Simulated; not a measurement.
# Compressing W$_{3}$N$_{4}$

These are results of DFT PBE, scalar-relativistic, plane waves, PAW, not measurements. Settings: 420 eV cutoff, 8×8×8 k-mesh, Gaussian smearing of 0.10 eV, no spin polarisation.

Reference structure (relaxed):

```
W N
1.0
     4.21614    0.00000    0.00000
     0.00000    4.21614    0.00000
     0.00000    0.00000    4.21614
W N
3 4
Direct
  0.50000 0.50000 0.00000
  0.00000 0.50000 0.50000
  0.50000 0.00000 0.50000
  0.50000 0.50000 0.50000
  0.50000 0.00000 0.00000
  0.00000 0.50000 0.00000
  0.00000 0.00000 0.50000
```

Cell and atoms are relaxed at each pressure within the symmetry of the start, at zero temperature, so transitions that lower the symmetry aren't seen. The k-mesh given is that at zero pressure and may differ at others. a, b and c are the lengths of the cell vectors above. ΔH is E + PV over the energy at zero pressure.

Spin–orbit coupling is left out, which can shift energies with elements as heavy as these.

```csv
P (GPa),V (Å³/atom),V/V0,a (Å),b (Å),c (Å),ΔH (eV/atom)
-3,10.80,1.009,4.229,4.229,4.229,-0.201
0,10.71,1.000,4.216,4.216,4.216,0.000
3,10.61,0.991,4.204,4.204,4.204,0.200
8,10.47,0.978,4.185,4.185,4.185,0.529
15,10.29,0.961,4.161,4.161,4.161,0.982
30,9.95,0.929,4.114,4.114,4.114,1.929
```

Time and hardware: 6 of the runs behind this (inputs of 7 atoms) took 14 to 39 s of wall time each (median 19 s), on 2 threads of Intel Xeon Platinum 8259CL (Skylake/Cascade Lake). Of these: PBE cell relaxation, 14 s. The hosts were shared, so the times are rough. The program was a development build.
